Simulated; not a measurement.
# Varying the input for CoB2W2

The reference input for the program (plane-wave DFT with PAW):

```yaml
crystal:
  lattice:
    - [-1.5885, 2.282, 3.5375]
    - [1.5885, -2.282, 3.5375]
    - [1.5885, 2.282, -3.5375]
  atoms:
    - { symbol: Co, position: [0.0, 0.0, 0.0] }
    - { symbol: B, position: [0.7, 0.5, 0.2] }
    - { symbol: B, position: [0.3, 0.5, 0.8] }
    - { symbol: W, position: [0.295, 0.795, 0.5] }
    - { symbol: W, position: [0.705, 0.205, 0.5] }
basis:
  ecutwfc: 420
kpoints:
  mp_grid: { grid: [6, 6, 6] }
hamiltonian:
  xc: pbe
scf:
  occupations: { method: gaussian, width: 0.1 }
output:
  forces: true
  stress: true
  eigenvalues: true
```

Command:

```bash
dft run input.yaml --threads 1 --pin off --max-ram 1331MiB --backend cpu --events-out ev --progress --plain --runs-dir out
```

The run converges in 6 SCF iterations on 46 irreducible k-points: pressure 2.36 GPa, largest force 0.633 eV/Å, no gap.

Settings here are deliberately varied, not converged. Each trial's input is given as a difference from the reference's; energies are extrapolated to zero smearing where there is one, and pressure is positive in compression. Charged cells sit in a uniform background, and their pressures hang on that convention.

**Question.** Trial 1:

```diff
 kpoints:
+  gamma: true
 scf:
+  max_iter: 30
+  convergence: { dr2_threshold: "1e-11 eV" }
```

What does the program give?

**Answer.** The program refuses the input:

```text
Error: YAML parse error: error: line 16 column 3: unknown field `gamma`, expected one of mp_grid, list, band_path, initial_grid, further_shifts
```

Next try, without the unknown key:

```diff
 kpoints:
-  gamma: true
```

The run converges in 10 SCF iterations on 46 irreducible k-points: the reference's energy to 0.01 meV per atom, pressure 2.36 GPa, largest force 0.633 eV/Å, no gap.

**Question.** Trial 2:

```diff
 crystal:
   atoms:
-    - { symbol: Co, position: [0.0, 0.0, 0.0] }
-    - { symbol: B, position: [0.7, 0.5, 0.2] }
-    - { symbol: B, position: [0.3, 0.5, 0.8] }
-    - { symbol: W, position: [0.295, 0.795, 0.5] }
-    - { symbol: W, position: [0.705, 0.205, 0.5] }
+    - { symbol: Co, position: [0.929, 0.81, 0.263] }
+    - { symbol: B, position: [1.629, 1.31, 0.463] }
+    - { symbol: B, position: [1.229, 1.31, 1.063] }
+    - { symbol: W, position: [1.224, 1.605, 0.763] }
+    - { symbol: W, position: [1.634, 1.015, 0.763] }
 kpoints:
-  mp_grid: { grid: [6, 6, 6] }
+  mp_grid: { grid: [-2, 2, 2] }
 hamiltonian:
+  dispersion: d4
 scf:
+  max_iter: 94
```

What does the program give?

**Answer.** The program refuses the input:

```text
Error: YAML parse error: error: line 15 column 21: invalid u32
```

Next try, with these keys changed back:

```diff
 kpoints:
-  mp_grid: { grid: [-2, 2, 2] }
+  mp_grid: { grid: [6, 6, 6] }
```

The run converges in 6 SCF iterations on 46 irreducible k-points: pressure -5.54 GPa, largest force 0.647 eV/Å, no gap.

**Question.** Trial 3:

```diff
 hamiltonian:
+  dispersion: d3bj
```

What does the program give?

**Answer.** The run converges in 6 SCF iterations on 46 irreducible k-points: pressure -5.57 GPa, largest force 0.628 eV/Å, no gap.

**Question.** Trial 4:

```diff
 kpoints:
-  mp_grid: { grid: [6, 6, 6] }
+  mp_grid: { grid: [2, 7, 2] }
```

What happens?

**Answer.** The run converges in 7 SCF iterations on 16 irreducible k-points: energy 26.7 meV per atom below the reference, pressure 1.80 GPa, largest force 1.092 eV/Å, no gap. It warns that the mesh lowers the symmetry.

**Question.** Trial 5:

```diff
 basis:
-  ecutwfc: 420
+  ecutwfc: "40 Ry"
 kpoints:
-  mp_grid: { grid: [6, 6, 6] }
+  mp_grid: { grid: [2, 2, 2] }
 hamiltonian:
+  hubbard: { sites: [{ species: W, l: d, u_eff: 6.6 }] }
 scf:
-  occupations: { method: gaussian, width: 0.1 }
+  occupations: { method: fermi_dirac, width: 0.052 }
+  n_extra_bands: 8
+  mixing: { algorithm: msr1, beta: 0.13 }
+  max_iter: 87
```

How does this run end?

**Answer.** The run converges in 16 SCF iterations on 5 irreducible k-points: pressure 6.29 GPa, largest force 0.747 eV/Å, no gap. It warns that the count of filled bands differs between k-points. Under a U the state reached may not be the lowest.

**Question.** Trial 6:

```diff
 basis:
-  ecutwfc: 420
+  ecutwfc: "27 Ry"
+  ecutrho_ratio: 6
```

What happens?

**Answer.** The run converges in 7 SCF iterations on 46 irreducible k-points: energy 6.58 meV per atom above the reference, pressure 2.47 GPa, largest force 0.632 eV/Å, no gap. It warns that the cutoff lies under the recommended one, 420 eV for these potentials.

**Question.** Trial 7:

```diff
 hamiltonian:
-  xc: pbe
+  xc: pbesol
+  dispersion: d3bj
```

What happens?

**Answer.** The run converges in 7 SCF iterations on 46 irreducible k-points: pressure -13.70 GPa, largest force 0.636 eV/Å, no gap.

**Question.** Trial 8:

```diff
 crystal:
   atoms:
-    - { symbol: Co, position: [0.0, 0.0, 0.0] }
+    - { symbol: Co, position: [0.0, 0.0, 0.0], spin: 2.0 }
-    - { symbol: W, position: [0.295, 0.795, 0.5] }
-    - { symbol: W, position: [0.705, 0.205, 0.5] }
+    - { symbol: W, position: [0.295, 0.795, 0.5], spin: 2.0 }
+    - { symbol: W, position: [0.705, 0.205, 0.5], spin: 2.0 }
+total_charge: 1
 kpoints:
-  mp_grid: { grid: [6, 6, 6] }
+  mp_grid: { grid: [1, 1, 1] }
 hamiltonian:
+  dispersion: d4
 scf:
+  lower_state_search: "off"
+  max_iter: 52
 output:
+  populations: true
+magnetization:
+  spin_polarized: true
+  magnetic_field: 10
```

How does this run end?

**Answer.** The run converges in 30 SCF iterations on 1 irreducible k-point: pressure 2.05 GPa (with the neutralising background of the charged cell), largest force 0.989 eV/Å, gap on the sampled k-points 0.50 eV (the reference is a metal, so it comes from the sampling or the changed settings), cell moment 0.00 μB (in the typed magnetic field). It warns that the starting moments were lost.

Wall-clock times with 5 atoms in the input, where recorded: PBE+U single point, 9.1 s; PBE+D4 single point (2 runs), 7.8 to 11 s each; PBE+D3(BJ) single point, 9.4 s; PBE single point (4 runs), 4.6 to 14 s each; PBEsol+D3(BJ) single point, 10 s. They ran on one thread (processor not recorded). This isn't a like-for-like benchmark. The program was a development build.
